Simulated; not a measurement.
input.yaml

```yaml
crystal:
  lattice:
    - [11.1, 0.0, 0.0]
    - [0.0, 11.4, 0.0]
    - [0.0, 0.0, 11.7]
  atoms:
    - { symbol: Sc, position: [0.3856245886, 0.3860453045, 0.3895844307], spin: 1.2 }
    - { symbol: S, position: [0.6239493439, 0.3850580037, 0.3875896731], spin: 0.4 }
    - { symbol: Sc, position: [0.3740920168, 0.6187911773, 0.6149989148], spin: 1.2 }
    - { symbol: S, position: [0.6131662047, 0.6170131497, 0.6125701537], spin: 0.4 }
    - { symbol: Sc, position: [0.620333362, 0.3883235507, 0.6132830827], spin: 1.2 }
    - { symbol: S, position: [0.3871655203, 0.3821292117, 0.6013728856], spin: 0.4 }
    - { symbol: Sc, position: [0.6196340273, 0.6141593714, 0.3919907875], spin: 1.2 }
    - { symbol: S, position: [0.384132156, 0.6137384057, 0.3936877106], spin: 0.4 }
basis:
  ecutwfc: 420
kpoints:
  mp_grid: { grid: [1, 1, 1] }
hamiltonian:
  xc: pbe
scf:
  occupations: { method: gaussian, width: 0.05 }
output:
  forces: true
  eigenvalues: true
  populations: true
  write_density: true
  write_potential: true
  elf: true
  volumetric_format: npy
magnetization:
  spin_polarized: true
relax:
  adjacent_minimum: "off"
  f_tol: 0.03
  max_steps: 40
```

Run as
```bash
dft run input.yaml --threads 4 --pin off --max-ram 11264MiB --backend cpu --events-out ev --progress --plain --runs-dir out
```

These are results of DFT PBE, scalar-relativistic, plane waves, PAW, not measurements.

Part of what the program printed, abridged (final results; tables in files aren't shown):

```
WARN: The output density's exchange-correlation potential varies sharply where the density is thin. Do not read a vacuum level from v_tot or v_xc, or from such a field of the output density. On a cell that repeats whose density bears no net charge and no dipole along the vacuum's axis use v_es (v_loc + v_h of the components); under efield.dipole_correction with no amplitude use v_es + v_field, which holds any external_charges[].barrier, or the levels of the report's work_function block, which leave it out; under a non-zero efield.amplitude the vacuum is tilted and has no level; on a cell that repeats and bears such a dipole with no correction it is tilted too, and efield.dipole_correction wi ...
SCF converged after 7 iterations
Magnetization: 2.0000 μB (35.0000 up, 33.0000 down)
Absolute magnetization: 2.2490 μB (∫|ρ↑−ρ↓|, with the PAW one-centre terms)
Spin contamination: 0.0091 ħ² per cell (⟨S²⟩ above its minimum at these occupations)
Per-site moments (μB) at R_I (Å): [(0.31589718, 1.03050808), (-0.01980067, 1.03050901), (0.31589961, 1.03050979), (-0.01980336, 1.03051974), (0.31591522, 1.03051974), (-0.01979893, 1.03050979), (0.31590109, 1.03050901), (-0.01980000, 1.03050808)]
Free energy (F): -12158.519131 eV
Harris-Foulkes:  -12158.519131 eV  (|F-HF|=9.29e-9)
Internal energy: -12158.519131 eV  (E = F + TS)
E sigma→0 (E₀):  -12158.519131 eV
Fermi energy:    -1.173397 eV
--- Per-component energies (eV) ---
  E_band       = -1369.470066
  E_kinetic    = 1482.428746
  E_local      = -16039.547161  (includes V_loc(G=0)·N_el)
  E_nonlocal   = 454.247002
  E_hartree    = 7046.870245
  E_xc         = -808.241220
  E_vxc        = -869.203109  (∫ρ·V_xc dr)
  E_paw        = -6227.689926  (= ΣΔE_a)
  E_vpaw       = -491.132467  (= ΣTr[D̂ρ^β])
  E_aug_tail   = 0.000048  (compensation charges beyond the density's cutoff)
  E_ewald      = 1933.413135
  E_smearing   =  0.000000  (= −TS)
--- Forces (eV/Å), atoms counted from 1 ---
  atom   1  Sc     0.00863543     0.00955732     0.01100172
  atom   2  S     -0.01205675     0.01024214     0.01171544
  atom   3  Sc     0.01023165    -0.00877220    -0.01051238
  atom   4  S     -0.01032253    -0.01138968    -0.01241404
  atom   5  Sc    -0.00930598     0.00926722    -0.01059165
  atom   6  S      0.01088687     0.01178661    -0.01112584
  atom   7  Sc    -0.00889103    -0.01002183     0.00979717
  atom   8  S      0.01097056    -0.01069780     0.01205815
--- Band table (eV) ---
  k-point 0 ↑: bands = ["-51.4419", "-51.3636", "-51.3635", "-51.3635", "-30.4338", "-30.2572", "-30.2572", "-30.2572", "-30.1710", "-30.1710", "-29.9975", "-29.9974", "-29.9974", "-29.9211", "-29.9210", "-29.9209", "-14.4118", "-14.1611", "-14.1610", "-14.1610", "-5.5659", "-5.5641", "-5.5640", "-5.5638", "-4.9671", "-4.9670", "-4.9670", "-4.7888", "-4.7881", "-4.6016", "-4.6014", "-4.6013", "-2.1717", "-1.4847", "-1.4840", "-0.7111", "-0.5901", "-0.5895", "-0.5891", "-0.3543", "-0.3485", "-0.3419", "-0.2428", "-0.2373", "0.3693", "0.3713"]
  k-point 0 ↓: bands = ["-51.1167", "-51.0394", "-51.0393", "-51.0393", "-30.1664", "-29.9117", "-29.9117", "-29.9117", "-29.7956", "-29.7955", "-29.6327", "-29.6326", "-29.6326", "-29.6297", "-29.6296", "-29.6296", "-14.4042", "-14.1699", "-14.1699", "-14.1698", "-5.4707", "-5.4165", "-5.4165", "-5.4164", "-4.9367", "-4.9366", "-4.9365", "-4.7069", "-4.7060", "-4.5485", "-4.5483", "-4.5483", "-2.0438", "-0.8626", "-0.8622", "-0.5867", "-0.2949", "-0.2913", "-0.2873", "-0.0937", "-0.0873", "-0.0431", "-0.0390", "-0.0343", "0.5672", "0.5697"]
--- Relaxed structure (6 steps of the walk, 6 accepted, 0 SCFs on fresh bases) ---
  F+E_penalty+E_count = -12158.51913139 eV   max|allowed force component| = 1.241e-2 eV/Å
  atoms:
    - { symbol: Sc, position: [0.41109992, 0.40981334, 0.41070234] }
    - { symbol: S, position: [0.63184791, 0.38018513, 0.38058505] }
    - { symbol: Sc, position: [0.40559499, 0.58854145, 0.58822401] }
    - { symbol: S, position: [0.62430393, 0.62518927, 0.62389801] }
    - { symbol: Sc, position: [0.59398546, 0.41103347, 0.58890969] }
    - { symbol: S, position: [0.37437627, 0.37374226, 0.61841384] }
    - { symbol: Sc, position: [0.59336257, 0.59323967, 0.41470441] }
    - { symbol: S, position: [0.37352613, 0.62351355, 0.37964025] }
--- Löwdin populations: 8 sites ---
  site symbol q [e]    m [muB]
     0     Sc     10.2786     0.5240
     1      S      6.6271    -0.0402
     2     Sc     10.2786     0.5240
     3      S      6.6271    -0.0402
     4     Sc     10.2786     0.5240
     5      S      6.6271    -0.0402
     6     Sc     10.2786     0.5240
     7      S      6.6271    -0.0402
  spilling = 0.005548 (of n_electrons = 68.000000)
```

The relaxation met its thresholds.

Time: 73 s on 4 threads of Arm Neoverse V2, on a shared host, peak memory 1.2 GiB.